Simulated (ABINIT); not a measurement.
Crystal: Al2O3.

```
Al O
1.0
     2.88432    0.00000    0.00000
    -1.44216    2.49790    0.00000
     0.00000    0.00000    9.33675
Al O
2 3
Direct
  0.00000 0.00000 0.85001
  0.00000 0.00000 0.14999
  0.33333 0.66667 0.77768
  0.66667 0.33333 0.00000
  0.33333 0.66667 0.22232
```

Measurements of this composition are mostly on another form, of space group No. 167.

| Property | Result |
| --- | --- |
| Program | ABINIT 10.8.3 (patched build) |
| Task | single point |
| Functional | PBE |
| Potentials or basis | JTH PAW PBE v2.0 |
| Cutoff | 626 eV |
| k mesh | 11 × 11 × 3 |
| Occupations | fermi-dirac, width 0.05 eV |
| Spin | no spin polarisation |

On this cell: pressure 0.3 GPa; largest force 0.069 eV/Å; band gap on the k mesh 4.76 eV, indirect (least direct gap 5.00 eV).

The same run follows on a disturbed copy (atoms moved at random, drawn with an rms of 0.05 Å):

```
Al O
1.0
     2.88432    0.00000    0.00000
    -1.44216    2.49790    0.00000
     0.00000    0.00000    9.33675
Al O
2 3
Direct
  0.99017 0.99557 0.85596
  0.00316 0.00950 0.14878
  0.31498 0.66787 0.78087
  0.65966 0.33433 0.99809
  0.34101 0.67740 0.22111
```

Problem. What changes?

Solution. The energy moves by +9.3 meV/atom; pressure 1.1 GPa; largest force 1.236 eV/Å; band gap on the k mesh 4.58 eV, indirect (least direct gap 4.84 eV).

Forces on the atoms (eV/Å):
```
Al  -0.552  0.224 -1.083
Al   0.214  0.085  0.291
O    0.594 -0.248  0.172
O   -0.019  0.036  0.649
O   -0.238 -0.098 -0.030
```

Stress tensor (GPa, compression positive):
```
 0.37 -0.60 -1.61
-0.60 -0.13  0.31
-1.61  0.31  3.20
```

Caveats: an odd mesh through Γ misses points on the zone boundary, where band edges often lie.

Cost: of two timed runs behind this (PBE single point; inputs of 5 atoms), the shorter took 99 s of wall time and the longer 8.9 min, on one thread of Intel Xeon Platinum 8259CL (Skylake/Cascade Lake). Launch command: `abinit run.abi > log 2>&1`. The hosts were shared, so the times are rough.
